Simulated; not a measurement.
SiO2, 9 atoms in the cell. It takes space group R32 (No. 155, trigonal). The conventional cell has a = 7.951 Å, b = 7.951 Å, c = 7.850 Å, α = 90.00°, β = 90.00°, γ = 120.00°. Around Si (site symmetry 2) lie 4 O at 1.61 to 1.62 Å. O (site symmetry 2) is surrounded by 2 Si at 1.61 Å. Around O (site symmetry 2) lie 2 Si at 1.62 Å. The cell comes from a database or a generator and needn't be the stable form of this composition.

* Program: an electronic-structure code
* Task: band structure
* Functional: r2SCAN
* Potentials or basis: all-electron LAPW, scalar-relativistic
* Cutoff: 513 eV (chosen from the basis error)
* Basis error allowed: 0.002 eV/atom
* k mesh: 5 × 5 × 5
* Occupations: fermi-dirac, width 0.05 eV
* Spin: no spin polarisation

Potentials or basis: all-electron LAPW, scalar-relativistic.

Command:

```console
$ dft run input.yaml --threads 8 --pin off --max-ram 24576MiB --backend cpu --events-out ev --progress --plain --runs-dir out
```

Hardware: 8 threads of Intel(R) Xeon(R) Platinum 8488C (Sapphire Rapids) (shared host).

Task: How long does it take, and how much memory?

Result: Run time: 51 s on 8 threads of Intel(R) Xeon(R) Platinum 8488C (Sapphire Rapids) (shared host), peak memory 1.5 GiB. Counts: scf iterations 9, plane waves 3801, k points 19, bands 51.
